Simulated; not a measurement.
A plane-wave DFT run (scalar-relativistic PAW potentials unless the input names others): input and command.

```yaml
crystal:
  lattice:
    - [0.0, 2.6694665044, 2.6694665044]
    - [2.6694665044, 0.0, 2.6694665044]
    - [2.6694665044, 2.6694665044, 0.0]
  atoms:
    - { symbol: Zn, position: [0.0, 0.0, 0.0] }
    - { symbol: Se, position: [0.75, 0.75, 0.75] }
basis:
  ecutwfc: 420
kpoints:
  mp_grid: { grid: [10, 10, 10] }
hamiltonian:
  xc: lda
scf:
  occupations: { method: fixed }
  max_iter: 75
output:
  forces: true
  eigenvalues: true
  stress: true
total_charge: 10
```

```bash
dft run input.yaml --threads 1 --pin off --max-ram 3072MiB --backend cpu --events-out ev --progress --plain --runs-dir out
```

Abridged log:
```
Basis set: ecut = 420 eV, 725 PW (Γ)
Bands: 13, of which v1, the nominal top of the filled ones, is band 9 counted from 1 (8 counted from 0)
Symmetry: 24 space group operations
k-points: 47 of 1000 (time reversal used)
SCF iter   1: F=—  HF=-8730.882292 eV  |F-HF|=—  |Δ(HF+E_count)|=         —  Δρ=9.28e-1  dr2=1.57e2  ethr=1.77e-3  ⟨swp⟩=4.9  Hψ=3491  notcnv=0  defer=98
SCF iter   2: F=—  HF=-8651.163667 eV  |F-HF|=—  |Δ(HF+E_count)|=    7.97e1  Δρ=4.47e-1  dr2=3.63e1  ethr=1.77e-3  ⟨swp⟩=3.9  Hψ=2083  notcnv=0  defer=104
SCF iter   3: F=—  HF=-8636.716614 eV  |F-HF|=—  |Δ(HF+E_count)|=    1.44e1  Δρ=8.70e-2  dr2=1.20e0  ethr=1.77e-3  ⟨swp⟩=4.0  Hψ=1697  notcnv=0  defer=98
SCF iter   4: F=—  HF=-8635.484560 eV  |F-HF|=—  |Δ(HF+E_count)|=    1.23e0  Δρ=3.86e-2  dr2=1.12e-1  ethr=1.77e-3  ⟨swp⟩=2.8  Hψ=1300  notcnv=0  defer=99
SCF iter   5: F=—  HF=-8635.241538 eV  |F-HF|=—  |Δ(HF+E_count)|=   2.43e-1  Δρ=4.19e-2  dr2=4.03e-1  ethr=6.20e-4  ⟨swp⟩=2.9  Hψ=954  notcnv=0  defer=97
SCF iter   6: F=—  HF=-8635.781031 eV  |F-HF|=—  |Δ(HF+E_count)|=   5.39e-1  Δρ=5.06e-2  dr2=1.95e-1  ethr=6.20e-4  ⟨swp⟩=3.0  Hψ=1327  notcnv=0  defer=102  recentre
SCF iter   7: F=—  HF=-8635.583232 eV  |F-HF|=—  |Δ(HF+E_count)|=   1.98e-1  Δρ=4.33e-2  dr2=1.12e-1  ethr=6.20e-4  ⟨swp⟩=3.0  Hψ=972  notcnv=0  defer=103
SCF iter   8: F=—  HF=-8635.494062 eV  |F-HF|=—  |Δ(HF+E_count)|=   8.92e-2  Δρ=4.06e-2  dr2=9.60e-2  ethr=6.20e-4  ⟨swp⟩=2.0  Hψ=703  notcnv=0  defer=100
   ...
SCF iter  21: F=—  HF=-8635.141768 eV  |F-HF|=—  |Δ(HF+E_count)|=   8.28e-2  Δρ=7.21e-3  dr2=3.09e-3  ethr=3.90e-5  ⟨swp⟩=2.0  Hψ=1005  notcnv=0  defer=62
SCF iter  22: F=—  HF=-8635.142470 eV  |F-HF|=—  |Δ(HF+E_count)|=   7.02e-4  Δρ=1.04e-2  dr2=6.32e-3  ethr=1.71e-5  ⟨swp⟩=1.0  Hψ=613  notcnv=0  defer=72
SCF iter  23: F=—  HF=-8635.141792 eV  |F-HF|=—  |Δ(HF+E_count)|=   6.79e-4  Δρ=7.29e-3  dr2=3.14e-3  ethr=1.71e-5  ⟨swp⟩=1.0  Hψ=611  notcnv=0  defer=75
SCF iter  24: F=—  HF=-8635.141126 eV  |F-HF|=—  |Δ(HF+E_count)|=   6.65e-4  Δρ=1.90e-3  dr2=2.09e-4  ethr=1.71e-5  ⟨swp⟩=1.0  Hψ=611  notcnv=0  defer=76
SCF iter  25: F=—  HF=-8635.141088 eV  |F-HF|=—  |Δ(HF+E_count)|=   3.81e-5  Δρ=5.88e-4  dr2=2.11e-5  ethr=1.16e-6  ⟨swp⟩=1.0  Hψ=611  notcnv=0  defer=81
SCF iter  26: F=—  HF=-8635.141083 eV  |F-HF|=—  |Δ(HF+E_count)|=   4.89e-6  Δρ=1.27e-4  dr2=1.10e-6  ethr=1.17e-7  ⟨swp⟩=1.0  Hψ=611  notcnv=0  defer=82
SCF iter  27: F=—  HF=-8635.141083 eV  |F-HF|=—  |Δ(HF+E_count)|=   2.20e-7  Δρ=3.63e-5  dr2=8.04e-8  ethr=5.56e-10  ⟨swp⟩=8.9  Hψ=4610  notcnv=0
SCF iter  28: F=-8635.141083 eV  HF=-8635.141083 eV  |F-HF|=2.89e-9  |Δ(HF+E_count)|=   1.65e-8  Δρ=4.10e-6  dr2=3.94e-9  ethr=4.47e-10  ⟨swp⟩=4.0  Hψ=1838  notcnv=0
SCF 1 converged in 28 iterations: F = -8635.141083 eV  dr2 = 3.94e-9
WARN: a fill by count may have filled part of one level: at k-index 4 the highest filled band, -14.455310 eV, and the lowest empty band, -14.455310 eV, stand 1.776e-15 eV apart, within the solve's uncertainty, 3.162e-4 eV. If they are one level, whatever splits it, however little, can move the result. A smearing (`scf.occupations.method` with a `width`) well over the split that the run's distortions make, where the deck can take one, can fill the level evenly. On an open shell (a free atom, a radical) an even fill, a smearing's or one that the run's symmetry operations hold, can lie tenths of  ...
SCF converged after 28 iterations
Stability not told: four more passes, on both sides of the state, did not bear out a value that the check read (what they give back stands 1.7e-1 off what the trial steps together say and has a step dependence of 2.4e-3, where 9.7e-2 is allowed for the two together; they point to 1.0e0, and to 8.6e-1 with those two taken off, where more than the noise floor of 3.3e-4 is asked); the value that it reports is 9.7e-1: no lower mode is shown, and none is ruled out
Free energy (F): -8635.141083 eV
Harris-Foulkes:  -8635.141083 eV  (|F-HF|=2.89e-9)
Internal energy: -8635.141083 eV  (E = F + TS)
E sigma→0 (E₀):  -8635.141083 eV
Fermi energy:    -14.453822 eV
--- Forces (eV/Å), atoms counted from 1 ---
  atom   1  Zn     0.00000000     0.00000000     0.00000000
  atom   2  Se     0.00000000     0.00000000     0.00000000
--- Stress (GPa, compression-positive) ---
      -22.381435       0.000000       0.000000
        0.000000     -22.381435       0.000000
        0.000000       0.000000     -22.381435
  P = ⅓ Tr σ = -22.3814 GPa (-223.814 kbar)
```

Task: Find the fault.

Result: The fault is a net charge on a solid that should be neutral, 10 electrons a cell too few, offset by a uniform background, so that energy and pressure hang on that convention (total_charge: not typed → 10, the first being the value of the sound run). Setting it back cures it. The run converged all the same, with a total energy on another zero, pressure -22.38 GPa (with the neutralising background of the charged cell), largest force 0.000 eV/Å, no gap on the mesh, so convergence alone doesn't show that an input is right. A reference run on usual settings, whose relaxation ended at this geometry, converged, and the end of its own relaxation has pressure 11.99 GPa, largest force 0.000 eV/Å, gap on the mesh 1.80 eV (its cell was held, or driven to that pressure on purpose).

It took 5 s on 1 thread of Intel(R) Xeon(R) 6975P-C (Granite Rapids), on a shared host, peak memory 0.4 GiB.